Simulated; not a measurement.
Trial inputs on MnTlCl$_{3}$

All trials start from this input:

```yaml
crystal:
  lattice:
    - [5.069273, 0.0, 0.0]
    - [0.0, 5.069273, 0.0]
    - [0.0, 0.0, 5.069273]
  atoms:
    - { symbol: Mn, position: [0.5, 0.5, 0.5], spin: 4.0 }
    - { symbol: Tl, position: [0.0, 0.0, 0.0] }
    - { symbol: Cl, position: [0.0, 0.5, 0.5] }
    - { symbol: Cl, position: [0.5, 0.5, 0.0] }
    - { symbol: Cl, position: [0.5, 0.0, 0.5] }
basis:
  ecutwfc: 420
kpoints:
  mp_grid: { grid: [4, 4, 4] }
hamiltonian:
  xc: pbe
scf:
  occupations: { method: gaussian, width: 0.1 }
  lower_state_search: "off"
output:
  forces: true
  stress: true
  eigenvalues: true
  populations: true
magnetization:
  spin_polarized: true
```

Command:

```bash
dft run input.yaml --threads 1 --pin off --max-ram 1331MiB --backend cpu --events-out ev --progress --plain --runs-dir out
```

The run converges in 13 SCF iterations on 10 irreducible k-points: pressure -0.03 GPa, gap on the sampled k-points 1.14 eV, cell moment 5.00 μB.

These settings were drawn at random to show what each does; none of the numbers is a converged property of the crystal. Each trial's input is given as a difference from the reference's; energies are extrapolated to zero smearing where there is one, and pressure is positive in compression.

Trial 1 (volume scaled):

```diff
 crystal:
   lattice:
-    - [5.069273, 0.0, 0.0]
-    - [0.0, 5.069273, 0.0]
-    - [0.0, 0.0, 5.069273]
+    - [5.6026084222, 0.0, 0.0]
+    - [0.0, 5.6026084222, 0.0]
+    - [0.0, 0.0, 5.6026084222]
   atoms:
-    - { symbol: Mn, position: [0.5, 0.5, 0.5], spin: 4.0 }
+    - { symbol: Mn, position: [0.5, 0.5, 0.5], spin: 4.83 }
 kpoints:
-  mp_grid: { grid: [4, 4, 4] }
+  mp_grid: { grid: [1, 1, 1], shift: [0, 0, 0.5] }
 scf:
-  occupations: { method: gaussian, width: 0.1 }
+  occupations: { method: fermi_dirac, width: "1000 K" }
+  n_extra_bands: 2
+  eigensolver: { mixed_precision: false }
+  max_iter: 20
```

The run converges in 13 SCF iterations on 1 irreducible k-point: energy 262 meV per atom above the reference, pressure -4.86 GPa, gap on the sampled k-points 2.32 eV, cell moment 5.00 μB. It warns that the bands leave little room for a larger moment; that one spin channel has no empty band.

Trial 2 (volume scaled):

```diff
 crystal:
   lattice:
-    - [5.069273, 0.0, 0.0]
-    - [0.0, 5.069273, 0.0]
-    - [0.0, 0.0, 5.069273]
+    - [5.326374231, 0.0, 0.0]
+    - [0.0, 5.326374231, 0.0]
+    - [0.0, 0.0, 5.326374231]
   atoms:
-    - { symbol: Mn, position: [0.5, 0.5, 0.5], spin: 4.0 }
+    - { symbol: Mn, position: [0.5, 0.5, 0.5], spin: 5.0 }
 kpoints:
-  mp_grid: { grid: [4, 4, 4] }
+  mp_grid: { kspacing: 1.0 }
 scf:
-  occupations: { method: gaussian, width: 0.1 }
+  occupations: { method: fermi_dirac, width: 0.0064 }
 magnetization:
+  magnetic_field: 1
```

The run converges in 13 SCF iterations on 4 irreducible k-points: pressure -3.43 GPa, gap on the sampled k-points 1.70 eV, cell moment 5.00 μB (in the typed magnetic field).

Time and hardware: 3 timed runs behind this (PBE single point; inputs of 5 atoms) took 5.3 to 18 s of wall time each, on one thread (processor not recorded). The program was a development build.
